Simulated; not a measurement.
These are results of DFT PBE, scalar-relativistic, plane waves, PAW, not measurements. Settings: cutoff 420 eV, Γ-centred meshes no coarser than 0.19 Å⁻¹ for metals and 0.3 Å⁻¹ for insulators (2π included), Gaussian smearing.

These are static lattice energies at zero pressure. Only the structures computed here compete, so a lower one can exist. For metals, differences of a few meV/atom aren't resolved. Spin–orbit coupling is left out. No run is spin-polarised.

(1) Order these relaxed structures of ZrSb2 by energy, lowest first, with the energy over the lowest of them.
A. Space group Pnnm (No. 58), orthorhombic, a = 10.068 Å, b = 15.091 Å, c = 3.932 Å. Zr on Wyckoff site g (4 atoms of the primitive cell) has 8 Sb at 3.01–3.07 Å and 1 Zr at 3.40 Å; Zr on Wyckoff site g (4 atoms of the primitive cell) is coordinated by 8 Sb at 2.96–3.07 Å; around Sb on Wyckoff site g (4 atoms of the primitive cell) lie 3 Sb at 2.94–3.10 Å and 3 Zr at 3.02–3.07 Å; Sb on Wyckoff site g (4 atoms of the primitive cell) has 3 Zr at 3.01–3.04 Å and 2 Sb at 3.14 Å (next Zr at 3.49 Å).
B. Space group P4/mmm (No. 123), tetragonal, a = 5.225 Å, c = 3.115 Å. Zr has 8 Sb at 3.04 Å and 2 Zr at 3.11 Å; Sb has 4 Zr at 3.04 Å, 2 Sb at 3.11 Å and 4 Sb at 3.69 Å.

Results:

(1) A (0 meV/atom), B (352 meV/atom).

Timing: 4 of the runs behind this (PBE cell relaxation; inputs of 2 to 24 atoms) needed 14 s to 15 min of wall time each, on 1 to 4 threads of Arm Neoverse V2 or Intel Xeon 6975P-C (Granite Rapids), where recorded. Some hosts were shared with other jobs. The program was a development build.
